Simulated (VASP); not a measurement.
# EuO, exchange constants from collinear orders: which settings are enough?

EuO, Fm-3m (no. 225), 16 atoms in the cell. PBE, DFT+U, collinear orders mapped on a Heisenberg model; PAW potentials Eu, O (PBE set). VASP 6.6.1.

Wanted: order energies within 2 meV per magnetic atom.

Supercell matrix: 2, 0, 0, 0, 2, 0, 0, 0, 2; U: 5 eV on Eu f; LDAUTYPE: 2.

POSCAR:
```
EuO
1.0
    0.0000000000      5.1439000000      5.1439000000
    5.1439000000      0.0000000000      5.1439000000
    5.1439000000      5.1439000000      0.0000000000
Eu O
8 8
Direct
    0.0000000000      0.0000000000      0.0000000000
    0.0000000000      0.0000000000      0.5000000000
    0.0000000000      0.5000000000      0.0000000000
    0.0000000000      0.5000000000      0.5000000000
    0.5000000000      0.0000000000      0.0000000000
    0.5000000000      0.0000000000      0.5000000000
    0.5000000000      0.5000000000      0.0000000000
    0.5000000000      0.5000000000      0.5000000000
    0.2500000000      0.2500000000      0.2500000000
    0.2500000000      0.2500000000      0.7500000000
    0.2500000000      0.7500000000      0.2500000000
    0.2500000000      0.7500000000      0.7500000000
    0.7500000000      0.2500000000      0.2500000000
    0.7500000000      0.2500000000      0.7500000000
    0.7500000000      0.7500000000      0.2500000000
    0.7500000000      0.7500000000      0.7500000000
```

The series start from Electronic algorithm: Normal; Density mixing: linear for magnets; Projectors in real space: false; Precision mode: Accurate; SCF threshold (eV): 1e-5; Cutoff (eV): 430; k-point spacing (1/Å): 0.5. Each series keeps the choices made before it, and each single choice may use up half of a tolerance. Times cover all steps of a run.

## Density mixing

| Density mixing | Order energies, largest deviation (meV per magnetic atom) | Time (s) |
|---|---|---|
| linear for magnets | 0.0 | 1851 |
| default | 0.0 | 1533 |
| AMIX 0.2, AMIX_MAG 0.8 | 0.0 | 1699 |

## Projectors in real space

| Projectors in real space | Order energies, largest deviation (meV per magnetic atom) | Time (s) |
|---|---|---|
| false | 0.0 | 1851 |
| Auto | 0.0 | 3868 |

## Question

For each series: keep the first row unless others stay within half of the tolerance and take at least 30 % less time, and then take the fastest.

## Answer

- Density mixing: linear for magnets
- Projectors in real space: false

The chosen settings are those of the reference run.

Values of the reference run: Order energies: 0, 29.75, 30.97, 30.32 meV per magnetic atom, against the parallel order.

## The input

INCAR.step1:
```
SYSTEM = EuO
PREC = Accurate ; ENCUT = 430
EDIFF = 1E-5 ; NELM = 200
ALGO = Normal ; ISMEAR = 0
SIGMA = 0.05 ; LREAL = .FALSE.
LASPH = .TRUE. ; LMAXMIX = 6
LORBIT = 11 ; LWAVE = .FALSE.
LCHARG = .FALSE. ; GGA = PE
ISPIN = 2 ; AMIX = 0.2
BMIX = 1E-4 ; AMIX_MAG = 0.8
BMIX_MAG = 1E-4 ; LDAU = .TRUE.
LDAUTYPE = 2 ; LDAUL = 3 -1
LDAUU = 5 0 ; LDAUJ = 0 0
LDAUPRINT = 1 ; MAGMOM = 8 8 8 8 8 8 8 8 0 0 0 0 0 0 0 0
```

INCAR.step2, as INCAR.step1 but for:
```
- MAGMOM = 8 8 8 8 8 8 8 8 0 0 0 0 0 0 0 0
+ MAGMOM = 8 8 8 8 -8 -8 -8 -8 0 0 0 0 0 0 0 0
```

INCAR.step3 to INCAR.step4 change the same tag again: MAGMOM = 8 8 -8 -8 -8 -8 8 8 0 0 0 0 0 0 0 0, 8 8 8 -8 -8 8 -8 -8 0 0 0 0 0 0 0 0.

KPOINTS:
```
Automatic mesh
0
Gamma
  3 3 3
  0 0 0
```

Commands (each step's output is kept before the next begins):
```
cat potpaw_PBE.64/Eu/POTCAR potpaw_PBE.64/O/POTCAR > POTCAR
cp INCAR.step1 INCAR
mpirun -np 4 vasp_std > vasp.out
rm WAVECAR CHG
cp INCAR.step2 INCAR
mpirun -np 4 vasp_std > vasp.out
rm WAVECAR CHG
cp INCAR.step3 INCAR
mpirun -np 4 vasp_std > vasp.out
rm WAVECAR CHG
cp INCAR.step4 INCAR
mpirun -np 4 vasp_std > vasp.out
```

Limits: Mean-field theory gives too high a temperature for these constants; only collinear orders were run.

The chosen input took VASP 6.6.1 1851 s on 4 cores (Intel Xeon 6975P-C (Granite Rapids)), a shared host.

## An input that fails: too few electronic steps

The electronic loop stops at its limit of 8 steps.

Changes against the starting input:
```
- NELM = 200
+ NELM = 8
```
